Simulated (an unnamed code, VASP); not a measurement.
# CaF2 in VASP and in the unnamed code

File INCAR:

```
PREC = Accurate
ENCUT = 520
EDIFF = 1E-7
ISMEAR = 0
SIGMA = 0.05
LREAL = False
LASPH = True
NELM = 80
ALGO = Normal
ISIF = 2
LWAVE = False
LCHARG = True
GGA = PS
LELF = True
LVHAR = True
NBANDS = 19
```

The input KPOINTS:

```
Automatic mesh
0
Gamma
  8 8 8
```

Contents of POSCAR:

```
CaF2
1.0
    0.0000000000      2.5025360183      3.2532968238
    2.5025360183      0.0000000000      3.2532968238
    2.5025360183      2.5025360183      0.0000000000
Ca F
1 2
Direct
    0.0000000000      0.0000000000      0.0000000000
    0.2500000000      0.2500000000      0.2500000000
    0.7500000000      0.7500000000      0.7500000000
```

Input for the unnamed code:

```yaml
crystal:
  lattice:
    - [0.0, 2.5025360183, 3.2532968238]
    - [2.5025360183, 0.0, 3.2532968238]
    - [2.5025360183, 2.5025360183, 0.0]
  atoms:
    - { symbol: Ca, position: [0.0, 0.0, 0.0] }
    - { symbol: F, position: [0.25, 0.25, 0.25] }
    - { symbol: F, position: [0.75, 0.75, 0.75] }
basis:
  ecutwfc: 420
kpoints:
  mp_grid: { grid: [8, 8, 8] }
hamiltonian:
  xc: pbesol
scf:
  occupations: { method: gaussian, width: 0.05 }
output:
  forces: true
  stress: true
  eigenvalues: true
```

Alike in both runs: task single point; functional PBEsol; k mesh 8 × 8 × 8; occupations gaussian, width 0.05 eV; no spin polarisation.

|  | VASP | unnamed code |
| --- | --- | --- |
| version | VASP 6.6.1 | unnamed code |
| potentials or method | VASP PAW PBE potentials, release 64 (Ca_sv, F) | scalar-relativistic, plane waves, PAW |
| plane-wave cutoff (eV) | 520 | 420 |
| valence electrons in the cell | 24 | 24 |

```tsv
	VASP	unnamed code	unnamed code less VASP
gap on the k mesh at the Fermi level (eV)	4.90	4.92	+0.019
least direct gap on the mesh (eV)	5.18	5.20	+0.019
pressure (GPa)	-1.8	-1.9	-0.16
largest component of the traceless stress (GPa)	24.08	24.23	+0.147
```

With one functional, cell and mesh, what is left measures potentials, basis and numerics.

Caveats: the PAW data sets were made with another functional, which shifts forces and pressure a little (VASP). Expect the measured gap to be larger: semilocal functionals such as PBEsol lack the derivative discontinuity. A k mesh can miss the band edges.

Time and hardware:

|  | VASP | unnamed code |
| --- | --- | --- |
| wall time | not given | 1.7 s |
| run on | 1 core | 1 thread |
| processor | Intel Xeon Platinum 8259CL (Skylake/Cascade Lake) | not recorded |
| launch command | `mpirun -np 1 vasp_std > vasp.out` | `dft run input.yaml --threads 1 --pin off --max-ram 1228MiB --backend cpu --events-out ev --progress --plain --runs-dir out` |

Each run was timed once on a shared host, so it is rough. A run may also have computed things that aren't shown. The unnamed code was a development build.
